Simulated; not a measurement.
## 6 trial structures of ZnSe

6 cells of ZnSe were relaxed with r2SCAN. Computed values for non-magnetic cells; some structures come from databases, others from prototypes and may be hypothetical.

CsCl type:
```
CELL_PARAMETERS angstrom
3.32515 0.00000 0.00000
0.00000 3.32515 0.00000
0.00000 0.00000 3.32515
ATOMIC_POSITIONS crystal
Zn 0.00000 0.00000 0.00000
Se 0.50000 0.50000 0.50000
```

h-MgO type (coordination lost):
```
CELL_PARAMETERS angstrom
4.15139 0.00000 0.00000
-2.07569 3.59521 0.00000
0.00000 0.00000 6.17474
ATOMIC_POSITIONS crystal
Zn 0.33333 0.66667 0.25000
Zn 0.66667 0.33333 0.75000
Se 0.66667 0.33333 0.25000
Se 0.33333 0.66667 0.75000
```

NiAs type:
```
CELL_PARAMETERS angstrom
3.77967 0.00000 0.00000
-1.88983 3.27329 0.00000
0.00000 0.00000 6.13190
ATOMIC_POSITIONS crystal
Zn 0.00000 0.00000 0.00000
Zn 0.00000 0.00000 0.50000
Se 0.33333 0.66667 0.25000
Se 0.66667 0.33333 0.75000
```

rocksalt:
```
CELL_PARAMETERS angstrom
0.00000 2.65876 2.65876
2.65876 0.00000 2.65876
2.65876 2.65876 0.00000
ATOMIC_POSITIONS crystal
Zn 0.00000 0.00000 0.00000
Se 0.50000 0.50000 0.50000
```

zincblende:
```
CELL_PARAMETERS angstrom
0.00000 2.83242 2.83242
2.83242 0.00000 2.83242
2.83242 2.83242 0.00000
ATOMIC_POSITIONS crystal
Zn 0.00000 0.00000 0.00000
Se 0.25000 0.25000 0.25000
```

database P6_3mc (4 atoms):
```
CELL_PARAMETERS angstrom
3.99978 0.00000 0.00000
-1.99989 3.46391 0.00000
0.00000 0.00000 6.56946
ATOMIC_POSITIONS crystal
Zn 0.33333 0.66667 0.00547
Zn 0.66667 0.33333 0.50547
Se 0.33333 0.66667 0.37953
Se 0.66667 0.33333 0.87953
```

Energies are counted from the lowest cell, each relaxed with the functional named (k spacing about 0.3 1/Å); gaps are on the r2SCAN cells (d direct, i indirect).

| structure | space group | volume (Å³/atom) | E, r2SCAN (meV/atom) | E, PBE (meV/atom) | gap, PBE (eV) | gap, r2SCAN (eV) |
| --- | --- | --- | --- | --- | --- | --- |
| CsCl type | Pm-3m | 18.38 | 987 | 836 | none (overlap 1.82) | none (overlap 1.59) |
| h-MgO type (coordination lost) | P6_3/mmc | 23.04 | 194 | 186 | 0.34 d (Γ) | 0.84 d (Γ) |
| NiAs type | P6_3/mmc | 18.97 | 332 | 320 | none (overlap 0.42) | none (overlap 0.01) |
| rocksalt | Fm-3m | 18.79 | 319 | 312 | none (overlap 1.07) | none (overlap 0.66) |
| zincblende | F-43m | 22.72 | 0 | 0 | 1.29 d (Γ) | 1.87 d (Γ) |
| database P6_3mc (4 atoms) | P6_3mc | 22.75 | 4 | 6 | 1.33 d (Γ) | 1.92 d (Γ) |

Among these cells the lowest with r2SCAN is zincblende, 4 meV an atom below the next, database P6_3mc (4 atoms). Other structures, not computed here, could lie lower. PBE agrees on the lowest cell. The start from another database entry ended in the same structure as one of these cells.

Against zincblende (r2SCAN gap 1.87 eV): h-MgO type (coordination lost) -1.03 eV at +1.4 % volume; database P6_3mc (4 atoms) +0.05 eV at +0.1 % volume.

Spin-orbit coupling is left out.

Overlapping bands make a metal at that level, for which these meshes are coarse; small forces, stresses and energy differences are uncertain.

Cost: 30 timed runs behind this (inputs of 2 to 4 atoms) took 1.1 s to 5.9 min of wall time each (median 17 s), on 2 threads of various Arm Neoverse and Intel Xeon processors (where recorded). Of these: PBE band structure (7 runs), 1.1 to 27 s each; PBE relaxation (7 runs), 4.2 to 73 s each; r2SCAN single point (6 runs), 2.2 to 46 s each; r2SCAN relaxation (7 runs), 6.9 to 68 s each. Launch command: `dft run input.yaml --threads 2 --pin off --max-ram 2211MiB --backend cpu --events-out ev --progress --plain --runs-dir out`. This isn't a like-for-like benchmark. Some hosts were shared, so the times are rough. The program was a development build.
